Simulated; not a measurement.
Runs of the program on FeSi2 (Linzhiite). It takes space group P4/mmm (No. 123, tetragonal). The conventional cell has a = 2.684 Å, b = 2.684 Å, c = 5.128 Å, α = 90.00°, β = 90.00°, γ = 90.00°. Around Fe (site symmetry 4/mmm) lie 8 Si at 2.35 Å and 4 Fe at 2.68 Å. Around Si (site symmetry 4mm) lie 4 Fe at 2.35 Å and 5 Si at 2.36 to 2.68 Å.

| U | gap on the mesh (eV) | pressure (GPa) | moment (μB) | largest force (eV/Å) |
| --- | --- | --- | --- | --- |
| Fe d U = 6 eV | none | (a) | 1.90 | 1.45 |
| Fe d U = 2 eV | none | (c) | (b) | 0.15 |
| Fe d U = 4 eV | none | 6.2 | 1.25 | 0.46 |
| Fe d U = 8 eV | none | 26.3 | 2.14 | 2.06 |

Alike in all rows: task density of states; level PBEsol+U; potentials or basis all-electron LAPW, scalar-relativistic; spin collinear, ferromagnetic start; cell as given; k mesh 10 × 10 × 5; cutoff (eV) 264; smearing fermi-dirac 0.05 eV; basis error allowed 0.002 eV/atom.

Q: Estimate the missing entries.

A: (a) 17.8; (b) 0.16; (c) -2.6.

Caveats: the magnetic state may not be the lowest; U is the effective U less J, on atomic orbitals that reach past the spheres; the U is typed as a test and isn't derived for this compound; forces of over 1 eV/Å show positions far from the minimum, so gaps and moduli don't describe the material at rest (some runs); the starting moments weren't kept (some runs).

A gap of «none» marks a metal or a gap under the smearing width.

Timing: 4 timed runs behind this (inputs of 3 atoms) took 15 s to 3.4 min of wall time each, on 4 threads of Arm Neoverse V2. Launch command: `dft run input.yaml --threads 4 --pin off --max-ram 12288MiB --backend cpu --events-out ev --progress --plain --runs-dir out`. The hosts were shared with other jobs. The program was a development build.
